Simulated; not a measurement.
A plane-wave DFT run (scalar-relativistic PAW potentials unless the input names others): input and command.

```yaml
crystal:
  lattice:
    - [-5.56905151, 0.0, 0.0]
    - [-2.784525755, 4.8229400826, 0.0]
    - [-2.784525755, 0.0, -4.8789139732]
  atoms:
    - { symbol: Ni, position: [0.7653722735, 0.0, 0.469255453] }
    - { symbol: Ni, position: [0.75, 0.5, 0.5] }
    - { symbol: Ni, position: [0.25, 0.0, 0.5] }
    - { symbol: Ni, position: [0.25, 0.5, 0.5] }
    - { symbol: O, position: [0.5122706756, 0.1666666667, 0.3087919821] }
    - { symbol: O, position: [0.5122706756, 0.6666666667, 0.3087919821] }
    - { symbol: O, position: [0.0122706756, 0.1666666667, 0.3087919821] }
    - { symbol: O, position: [0.0122706756, 0.6666666667, 0.3087919821] }
    - { symbol: O, position: [0.4877293244, 0.3333333333, 0.6912080179] }
    - { symbol: O, position: [0.4877293244, 0.8333333333, 0.6912080179] }
    - { symbol: O, position: [0.9877293244, 0.3333333333, 0.6912080179] }
    - { symbol: O, position: [0.9877293244, 0.8333333333, 0.6912080179] }
basis:
  ecutwfc: 420
kpoints:
  mp_grid: { grid: [6, 5, 7] }
hamiltonian:
  xc: pbesol
scf:
  occupations: { method: gaussian, width: 0.05 }
  max_iter: 100
output:
  forces: true
  eigenvalues: true
  stress: true
```

```bash
dft run input.yaml --threads 1 --pin off --max-ram 2560MiB --backend cpu --events-out ev --progress --plain --runs-dir out
```

Abridged log:
```
Warning: crystal.symmetry: narrowed to the stabiliser of the k-point mesh — unitary ops 2 → 1; excluded 1 operation that carries a point of the 6×5×7 mesh (shift [0, 0, 0]) off the mesh (the run samples exactly the mesh kpoints.mp_grid names, as under crystal.symmetry.detect: false, and its converged state has the mesh's symmetry, not the crystal's; ε∞, the Born charges and the force constants of a linear response (`dielectric:` by the response, `phonons.method: dfpt`) are averaged over those of the crystal's operations that the state keeps within a tolerance, where `mesh_tensors`, `unaveraged ...
Pseudopotentials: kind: paw
Pseudopotential: Ni, paw, valence charge 18, recommended cutoff 420 eV (normal)
Pseudopotential: O, paw, valence charge 6, recommended cutoff 420 eV (normal)
Functional definition: PBEsol
Crystal: 12 atoms, lattice volume = 131.044 Å³
Basis set: ecut = 420 eV, 2577 PW (Γ), exchange–correlation on 80×80×80 points (8 copies of the dense FFT grid, shifted against one another)
Bands: 72, of which v1, the nominal top of the filled ones, is band 60 counted from 1 (59 counted from 0)
Symmetry: 1 space group operations
k-points: 106 of 210 (time reversal used)
Initial density: superposition of atomic densities (neutral atoms: chi_scale 0, normalization atom), corrected by the library's trained network
Initial wavefunctions: pseudopotential atomic-orbital guess
Functional: x = pbesol(κ = 0.804, μ = 0.12345679), c = pbesol(β = 0.046)
SCF iter   1: F=—  HF=-27695.095533 eV  |F-HF|=—  |Δ(HF+E_count)|=         —  Δρ=1.53e-2  dr2=1.75e-1  ethr=1.77e-3  ⟨swp⟩=7.0  Hψ=29462  notcnv=0
SCF iter   2: F=—  HF=-27695.042035 eV  |F-HF|=—  |Δ(HF+E_count)|=   5.35e-2  Δρ=5.70e-3  dr2=3.11e-2  ethr=1.46e-4  ⟨swp⟩=2.2  Hψ=13659  notcnv=0  defer=424
SCF iter   3: F=—  HF=-27695.043808 eV  |F-HF|=—  |Δ(HF+E_count)|=   1.77e-3  Δρ=8.62e-3  dr2=8.19e-2  ethr=2.59e-5  ⟨swp⟩=2.0  Hψ=12720  notcnv=0  defer=106  recentre
automatic band count: iteration 3 solves 69 bands in place of 72: the levels show a gap, and the empty bands left out lie too high to hold charge; the band table lists the bands solved (type scf.n_extra_bands for more)
SCF iter   4: F=—  HF=-27695.036590 eV  |F-HF|=—  |Δ(HF+E_count)|=   7.22e-3  Δρ=2.33e-3  dr2=5.49e-3  ethr=2.59e-5  ⟨swp⟩=2.3  Hψ=10594  notcnv=0  defer=106
SCF iter   5: F=—  HF=-27695.036281 eV  |F-HF|=—  |Δ(HF+E_count)|=   3.09e-4  Δρ=1.50e-3  dr2=2.48e-3  ethr=4.57e-6  ⟨swp⟩=2.0  Hψ=9117  notcnv=0  defer=106
SCF iter   6: F=—  HF=-27695.036128 eV  |F-HF|=—  |Δ(HF+E_count)|=   1.53e-4  Δρ=7.86e-4  dr2=9.07e-4  ethr=2.07e-6  ⟨swp⟩=2.6  Hψ=11557  notcnv=0  defer=106
SCF iter   7: F=—  HF=-27695.036082 eV  |F-HF|=—  |Δ(HF+E_count)|=   4.64e-5  Δρ=4.93e-4  dr2=2.59e-4  ethr=7.56e-7  ⟨swp⟩=1.0  Hψ=7208  notcnv=0  defer=106
SCF iter   8: F=—  HF=-27695.036125 eV  |F-HF|=—  |Δ(HF+E_count)|=   4.33e-5  Δρ=1.92e-4  dr2=6.91e-5  ethr=2.16e-7  ⟨swp⟩=2.3  Hψ=11856  notcnv=0  defer=106
SCF iter   9: F=—  HF=-27695.036147 eV  |F-HF|=—  |Δ(HF+E_count)|=   2.23e-5  Δρ=1.11e-4  dr2=2.50e-5  ethr=5.76e-8  ⟨swp⟩=2.0  Hψ=10807  notcnv=0  defer=106
SCF iter  10: F=—  HF=-27695.036153 eV  |F-HF|=—  |Δ(HF+E_count)|=   6.09e-6  Δρ=9.63e-5  dr2=1.31e-5  ethr=2.08e-8  ⟨swp⟩=2.4  Hψ=10808  notcnv=0  defer=106
SCF iter  11: F=—  HF=-27695.036156 eV  |F-HF|=—  |Δ(HF+E_count)|=   2.81e-6  Δρ=6.35e-5  dr2=5.76e-6  ethr=1.10e-8  ⟨swp⟩=2.1  Hψ=10233  notcnv=0  defer=106
SCF iter  12: F=—  HF=-27695.036158 eV  |F-HF|=—  |Δ(HF+E_count)|=   1.39e-6  Δρ=6.04e-5  dr2=4.00e-6  ethr=4.80e-9  ⟨swp⟩=2.2  Hψ=10088  notcnv=0  defer=106
SCF iter  13: F=—  HF=-27695.036158 eV  |F-HF|=—  |Δ(HF+E_count)|=   3.21e-9  Δρ=2.33e-5  dr2=5.36e-7  ethr=3.33e-9  ⟨swp⟩=2.4  Hψ=9708  notcnv=0  defer=106
SCF iter  14: F=—  HF=-27695.036158 eV  |F-HF|=—  |Δ(HF+E_count)|=   4.52e-8  Δρ=1.58e-5  dr2=2.45e-7  ethr=4.47e-10  ⟨swp⟩=2.3  Hψ=9307  notcnv=0  defer=106
SCF iter  15: F=-27695.036158 eV  HF=-27695.036158 eV  |F-HF|=3.88e-8  |Δ(HF+E_count)|=   1.72e-8  Δρ=9.59e-6  dr2=9.72e-8  ethr=8.33e-11  ⟨swp⟩=8.7  Hψ=30333  notcnv=0
SCF 1 converged in 15 iterations: F = -27695.036158 eV  dr2 = 9.72e-8
SCF converged after 15 iterations
Free energy (F): -27695.036158 eV
Harris-Foulkes:  -27695.036158 eV  (|F-HF|=3.88e-8)
Internal energy: -27695.036158 eV  (E = F + TS)
E sigma→0 (E₀):  -27695.036158 eV
Fermi energy:    7.056621 eV
--- Forces (eV/Å), atoms counted from 1 ---
  atom   1  Ni     0.00004958     0.00731571    -4.30823093
  atom   2  Ni     0.07272391     0.03497454    -0.14910245
  atom   3  Ni     0.00000462    -0.07700301    -0.13450546
  atom   4  Ni    -0.07273650     0.03498968    -0.14909019
  atom   5  O      0.69537798     0.40446624     0.90045008
  atom   6  O     -0.00000925    -0.00265530    -0.03086147
  atom   7  O     -0.69544112     0.40450759     0.90043969
  atom   8  O      0.00000913    -0.80631295     0.90658731
  atom   9  O     -0.00001959    -0.44546399     0.69843425
  atom  10  O     -0.38313939     0.22409444     0.69239904
  atom  11  O      0.00001004    -0.00304648    -0.01918828
  atom  12  O      0.38317048     0.22413233     0.69240701
--- Stress (GPa, compression-positive) ---
        1.066754       0.000532       0.000523
        0.000532       1.069380      -0.000668
        0.000523      -0.000668      -0.061254
  P = ⅓ Tr σ = 0.6916 GPa (6.916 kbar)
```

One setting here is unusual or wrong in general: a mesh that breaks the symmetry (kpoints.mp_grid.grid: [6, 6, 6] → [6, 5, 7]). For this cell it did little harm to the result: the run converged in 15 SCF iterations (reference: 15) with an energy at zero smearing within 0.01 meV/atom of the reference's, pressure 0.69 GPa, largest force 4.308 eV/Å, gap on the mesh 0.96 eV. The program drops the symmetry operations that the mesh breaks, which leaves more k-points to solve, 106 here. A reference run from the same start on usual settings converged with pressure 0.69 GPa, largest force 4.308 eV/Å, gap on the mesh 0.95 eV.

It took 66 s on 1 thread of Intel(R) Xeon(R) 6975P-C (Granite Rapids), with other jobs on the host, peak memory 0.89 GiB.